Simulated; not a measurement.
**Varying the input for Li**

The reference input for the program (plane-wave DFT with PAW):

```yaml
crystal:
  lattice:
    - [3.1110021516, 0.0, 0.0]
    - [-1.5555010758, 2.6942068945, 0.0]
    - [0.0, 0.0, 5.093]
  atoms:
    - { symbol: Li, position: [0.3333333333, 0.6666666667, 0.25] }
    - { symbol: Li, position: [0.6666666667, 0.3333333333, 0.75] }
basis:
  ecutwfc: 420
kpoints:
  mp_grid: { grid: [9, 9, 6] }
hamiltonian:
  xc: pbe
scf:
  occupations: { method: gaussian, width: 0.1 }
output:
  forces: true
  stress: true
  eigenvalues: true
```

Command:

```bash
dft run input.yaml --threads 1 --pin off --max-ram 1331MiB --backend cpu --events-out ev --progress --plain --runs-dir out
```

The run converges in 6 SCF iterations on 48 irreducible k-points: pressure -0.66 GPa, no gap.

These settings were drawn at random to show what each does; none of the numbers is a converged property of the crystal. Each trial's input is given as a difference from the reference's; energies are extrapolated to zero smearing where there is one, and pressure is positive in compression.

Trial 1:

```diff
 crystal:
   lattice:
-    - [3.1110021516, 0.0, 0.0]
-    - [-1.5555010758, 2.6942068945, 0.0]
-    - [0.0, 0.0, 5.093]
+    - [3.0091915794, 0.0, 0.0]
+    - [-1.5045957897, 2.6060363527, 0.0]
+    - [0.0, 0.0, 4.9263266199]
+  symmetry: { space_group: 225 }
 basis:
-  ecutwfc: 420
+  ecutwfc: 600
 scf:
+  max_iter: 70
```

The program refuses the input:

```text
Error: YAML parse error: error: line 9 column 15: unknown field `space_group`, expected one of detect, time_reversal, analysis, tolerance, snap_tolerance, spin_inversion_symmetry
```

Next try, with these keys changed back:

```diff
 crystal:
-  symmetry: { space_group: 225 }
```

The run converges in 6 SCF iterations on 48 irreducible k-points: energy 0.50 meV per atom below the reference, pressure 0.71 GPa, no gap.

Trial 2 (volume scaled):

```diff
 crystal:
   lattice:
-    - [3.1110021516, 0.0, 0.0]
-    - [-1.5555010758, 2.6942068945, 0.0]
-    - [0.0, 0.0, 5.093]
+    - [3.5049271101, 0.0, 0.0]
+    - [-1.752463555, 3.0353559157, 0.0]
+    - [0.0, 0.0, 5.7378918116]
 basis:
-  ecutwfc: 420
+  ecutwfc: "44 Ry"
 hamiltonian:
-  xc: pbe
+  xc: pbesol
 scf:
-  occupations: { method: gaussian, width: 0.1 }
+  occupations: { method: methfessel_paxton, width: 0.0057 }
+  mixing: { beta: 0.23, preconditioner: none }
+  convergence: { dr2_threshold: "1e-12 eV" }
+  max_iter: 83
```

The run converges in 7 SCF iterations on 48 irreducible k-points: pressure -2.84 GPa, no gap.

Trial 3:

```diff
-basis:
-  ecutwfc: 420
+basis: {}
 kpoints:
-  mp_grid: { grid: [9, 9, 6] }
+  mp_grid: { grid: [3, 3, 1] }
+  band_path: { path: [VBM, CBM], npoints: 5 }
 hamiltonian:
-  xc: pbe
+  xc: revpbe
 scf:
-  occupations: { method: gaussian, width: 0.1 }
+  occupations: { method: fermi_dirac, width: "600 K" }
+  mixing: { algorithm: anderson, beta: 0.34 }
+  max_iter: 20
```

The run converges in 5 SCF iterations on 3 irreducible k-points: pressure -0.87 GPa, no gap.

Trial 4:

```diff
 crystal:
   lattice:
-    - [3.1110021516, 0.0, 0.0]
-    - [-1.5555010758, 2.6942068945, 0.0]
-    - [0.0, 0.0, 5.093]
+    - [3.1620112529, 0.0, 0.0]
+    - [-1.5810056265, 2.7383820721, 0.0]
+    - [0.0, 0.0, 5.1765066453]
 basis:
-  ecutwfc: 420
+  ecutwfc: 360
 kpoints:
+  band_path: { path: ["Γ", KK, X], npoints: 5 }
 scf:
-  occupations: { method: gaussian, width: 0.1 }
+  occupations: { method: fermi_dirac, width: 0.0015 }
+  n_extra_bands: 3
+  mixing: { ndim: 1, preconditioner: kerker }
+  initial_density: { chi_scale: 0, normalization: atom }
+  max_iter: 1
```

The program refuses the input:

```text
Error: YAML parse error: error: line 13 column 22: kpoints.band_path.path[1]: unknown high-symmetry label `KK` — for an off-label point use a fractional reciprocal coordinate `[kx, ky, kz]`, each a number such as 0.5 or 1/3
```

Next try, with these keys changed back:

```diff
 kpoints:
-  band_path: { path: ["Γ", KK, X], npoints: 5 }
```

It warns that the cutoff lies under the recommended one, 420 eV for these potentials. The run stops unconverged after 1 SCF iterations:

```text
Error: did not converge after 1 iterations: dr2 = 6.26e-3 (threshold 1.00e-7), under the density mixer `msr1`, which `scf.mixing.algorithm: auto` chose by the deck's other keys (type `scf.mixing.algorithm: msr1` to keep it); raise `scf.max_iter`, which need not help a stalled SCF …
```

Next try, with these keys changed back:

```diff
 scf:
-  max_iter: 1
+  max_iter: 67
```

The run converges in 17 SCF iterations on 48 irreducible k-points: energy 7.03 meV per atom above the reference, pressure -1.18 GPa, no gap. It warns that the cutoff lies under the recommended one, 420 eV for these potentials.